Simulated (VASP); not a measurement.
## HgS: single point with PBEsol

The system is HgS.

```xyz
2
Lattice="0.0000 2.7338 2.7338 2.7338 0.0000 2.7338 2.7338 2.7338 0.0000" Properties=species:S:1:pos:R:3 pbc="T T T"
Hg    0.0000    0.0000    0.0000
S     2.7338    2.7338    2.7338
```

Measurements of this composition are mostly on another form, of space group No. 152.

```yaml
Program: VASP 6.6.1
Task: single point
Functional: PBEsol
Potentials_or_basis: VASP PAW PBE potentials, release 64 (Hg, S)
Cutoff: 520 eV
k_mesh: 6 × 6 × 6
Occupations: fermi-dirac, width 0.01 eV
Spin: no spin polarisation
```

| Property | Result |
| --- | --- |
| Pressure | 0.2 GPa |
| Band gap on the k mesh | none (metal or under the smearing width) |

Levels at points of the mesh, in eV from the Fermi level:
```
           k point  band 5  band 6  band 7  band 8  band 9  band 10  band 11  band 12  band 13  band 14
(0.00, 0.00, 0.00)   -6.49   -6.49   -1.43   -1.43   -1.43    -0.83     9.51     9.51     9.51    10.52
(0.50, 0.00, 0.00)   -6.10   -6.10   -5.12    0.13    0.13     2.86     5.06     5.38     5.38    12.17
(0.50, 0.50, 0.00)   -5.98   -5.27   -4.90   -2.80   -2.80    -1.88     6.46     9.17    10.78    10.78
```

Wall time 11 s on 1 thread of AMD EPYC 9R14 (Zen 4), with other jobs on the host, peak memory 0.14 GiB.

Caveat: the PAW data sets were made with another functional, which shifts forces and pressure a little. The run has no spin-orbit coupling, so splittings on Hg are missing.
